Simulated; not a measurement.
ScPt$_{3}$: computed DOS

```cif
data_structure
_symmetry_space_group_name_H-M 'Pm-3m'
_symmetry_Int_Tables_number 221
_cell_length_a 3.9540
_cell_length_b 3.9540
_cell_length_c 3.9540
_cell_angle_alpha 90.000
_cell_angle_beta 90.000
_cell_angle_gamma 90.000
_cell_volume 61.82
loop_
_atom_site_label
_atom_site_type_symbol
_atom_site_symmetry_multiplicity
_atom_site_Wyckoff_symbol
_atom_site_fract_x
_atom_site_fract_y
_atom_site_fract_z
_atom_site_occupancy
Sc1 Sc 1 a 0.00000 0.00000 0.00000 1
Pt1 Pt 3 c 0.00000 0.50000 0.50000 1
```

The runs use the primitive cell with vectors (3.954, 0.000, 0.000), (0.000, 3.954, 0.000), (0.000, 0.000, 3.954) Å, to which the k mesh refers.

Symmetry: Pm-3m, No. 221, cubic system. Conventional cell: a = 3.954 Å, b = 3.954 Å, c = 3.954 Å, α = 90.00°, β = 90.00°, γ = 90.00°. Sc (site symmetry m-3m) has 12 Pt at 2.80 Å as nearest neighbours. Pt (site symmetry 4/mmm) has 4 Sc at 2.80 Å and 8 Pt at 2.80 Å as nearest neighbours.

The cell is COD entry 1523300, as deposited and not checked against the literature; nothing was relaxed.

Spin polarisation is left out, and whether a magnetic state lies lower isn't shown here.

Spin–orbit coupling is left out, though it moves levels of the heavy atoms by tenths of an eV or more.

The calculation used an electronic-structure code, DFT, PBEsol, all-electron LAPW, scalar-relativistic.

Settings: a Γ-centred 9×9×9 k mesh, Fermi–Dirac smearing of 0.03 eV, basis error target 0.5 meV/atom, no spin polarisation.

(1) Which of the resolved shells contributes most within 0.3 eV of the Fermi level?

(2) Where is the centre of the filled Pt 5d states between -14 eV and the top of the filled states?

(3) Tabulate the density of states.

## Answers

(1) Pt 5d, with 81 % of all states there; Sc 3d follows with 7 %.

(2) -3.34 eV from the Fermi level.

(3) States per eV and cell, averaged over 0.6 eV, from -9.4 to 5.4 eV, with energies (bin centres) from the Fermi level; empty bins are left out. The partial columns, the largest 4 alone, are projections on Löwdin-orthogonalised atomic shells (those that the program's projection atoms carry: the occupied ones and, for some elements, an empty d or f shell; other empty shells have no column), summed over atoms of an element. Weights on diffuse s and p shells depend on that basis and aren't pure angular character.
| E (eV) | total | Pt 5d | Sc 3d | Pt 6s | Sc 4s |
| --- | --- | --- | --- | --- | --- |
| -9.2 | 0.03 | 0.00 | 0.00 | 0.02 | 0.01 |
| -8.6 | 0.22 | 0.01 | 0.00 | 0.15 | 0.05 |
| -8.0 | 0.37 | 0.03 | 0.00 | 0.26 | 0.07 |
| -7.4 | 0.63 | 0.09 | 0.01 | 0.43 | 0.07 |
| -6.8 | 1.37 | 0.45 | 0.06 | 0.76 | 0.06 |
| -6.2 | 1.58 | 0.96 | 0.12 | 0.46 | 0.03 |
| -5.6 | 6.12 | 4.49 | 0.42 | 0.88 | 0.26 |
| -5.0 | 5.86 | 5.17 | 0.26 | 0.23 | 0.14 |
| -4.4 | 4.97 | 4.48 | 0.23 | 0.13 | 0.05 |
| -3.8 | 5.38 | 4.83 | 0.21 | 0.20 | 0.04 |
| -3.2 | 5.06 | 4.38 | 0.21 | 0.29 | 0.05 |
| -2.6 | 7.12 | 6.20 | 0.49 | 0.29 | 0.03 |
| -2.0 | 6.91 | 6.15 | 0.40 | 0.20 | 0.02 |
| -1.4 | 3.65 | 3.22 | 0.16 | 0.12 | 0.03 |
| -0.8 | 3.50 | 2.36 | 0.47 | 0.19 | 0.33 |
| -0.2 | 2.93 | 2.29 | 0.24 | 0.10 | 0.16 |
| 0.4 | 0.83 | 0.61 | 0.07 | 0.05 | 0.04 |
| 1.0 | 0.17 | 0.05 | 0.03 | 0.02 | 0.01 |
| 1.6 | 2.40 | 0.72 | 0.81 | 0.51 | 0.01 |
| 2.2 | 5.75 | 1.44 | 3.36 | 0.56 | 0.01 |
| 2.8 | 4.32 | 0.78 | 3.10 | 0.21 | 0.04 |
| 3.4 | 2.33 | 0.23 | 1.80 | 0.12 | 0.05 |
| 4.0 | 1.82 | 0.22 | 1.33 | 0.08 | 0.03 |
| 4.6 | 0.78 | 0.08 | 0.43 | 0.04 | 0.02 |
| 5.2 | 2.27 | 0.16 | 0.94 | 0.36 | 0.24 |

Time and hardware: the run behind this (4 atoms in its input) took 2.9 min of wall time on one thread of Arm Neoverse V1, with a peak memory of 0.71 GiB. Command: `dft run input.yaml --threads 1 --pin off --max-ram 4096MiB --backend cpu --events-out ev --progress --plain --runs-dir out`. The host was shared, so the time is rough. The program was a development build.
